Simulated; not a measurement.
Crystal: PtS2.

```
Pt S
1.0
     3.54320    0.00000    0.00000
    -1.77160    3.06850    0.00000
     0.00000    0.00000    5.03880
Pt S
1 2
Direct
  0.00000 0.00000 0.00000
  0.66667 0.33333 0.77300
  0.33333 0.66667 0.22700
```

Base run:

| Quantity | Value |
| --- | --- |
| Program | unnamed code |
| Functional | PBEsol |
| Potentials or basis | all-electron LAPW, scalar-relativistic |
| Cutoff | 274 eV |
| Density cutoff | 1098 eV |
| Basis error allowed | 0.002 eV/atom |
| k mesh | 9 × 9 × 5 |
| Occupations | fermi-dirac, width 0.05 eV |
| Spin | no spin polarisation |

Its results: band gap on the k mesh 0.96 eV, indirect (least direct gap 1.00 eV); pressure 6.4 GPa; largest force 0.951 eV/Å.

**Question.** The run is repeated on the same cell with these changes: functional from PBEsol to r2SCAN. What comes out?

**Answer.** Band gap on the k mesh 1.20 eV, indirect (least direct gap 1.26 eV); pressure 9.3 GPa; largest force 1.217 eV/Å.

r2SCAN gives the wider gap, since meta-GGAs in the generalised Kohn-Sham scheme recover part of the derivative discontinuity.

Caveats: spin-orbit coupling is left out, which moves the levels of the heavy elements; forces of over 1 eV/Å show positions far from the minimum, so gaps and moduli don't describe the material at rest (some runs).

Not every run made on this cell is shown here.

Wall-clock times with 3 atoms in the input: PBEsol band structure, 28 s; r2SCAN band structure, 31 s. They ran on 2 threads of AMD EPYC 7R43 (Zen 3). Launch command: `dft run input.yaml --threads 2 --pin off --max-ram 8192MiB --backend cpu --events-out ev --progress --plain --runs-dir out`. Each time covers all that its run computed. The hosts were shared with other jobs. The program was a development build.
